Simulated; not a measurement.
Bi2Te2Se:

```
Bi Te Se
1.0
     2.16097    1.24764   10.58557
    -2.16097    1.24764   10.58557
     0.00000   -2.49527   10.58557
Bi Te Se
2 2 1
Direct
  0.39172 0.39172 0.39172
  0.60828 0.60828 0.60828
  0.78040 0.78040 0.78040
  0.21960 0.21960 0.21960
  0.00000 0.00000 0.00000
```

The cell is a database's computed one.

Base run:

- Program: an electronic-structure code
- Functional: revPBE
- Potentials or basis: built-in PAW
- Cutoff: 420 eV (not typed: the program's choice for these potentials)
- k mesh: 7 × 7 × 7
- Occupations: fermi-dirac, width 0.05 eV
- Spin: no spin polarisation

Its results: band gap on the k mesh 0.53 eV, direct; pressure 1.9 GPa; largest force 0.164 eV/Å.

Task: The run is repeated on the same cell with these changes: functional from revPBE to BLYP. What comes out?

Result: Band gap on the k mesh 0.52 eV, direct; pressure 4.0 GPa; largest force 0.344 eV/Å.

Caveats: spin-orbit coupling is left out, which as a rule narrows the gap of such compounds by several tenths of an eV; the PAW data sets come from PBE, with cores solved anew for the run's functional, which leaves a small shift of forces and pressure.

Wall-clock times with 5 atoms in the input: BLYP band structure, 47 s; revPBE band structure, 68 s. They ran on 2 threads of Intel Xeon at 2.5 GHz (Skylake/Cascade Lake). This isn't a like-for-like benchmark. The hosts were shared, so the times are rough. The program was a development build.
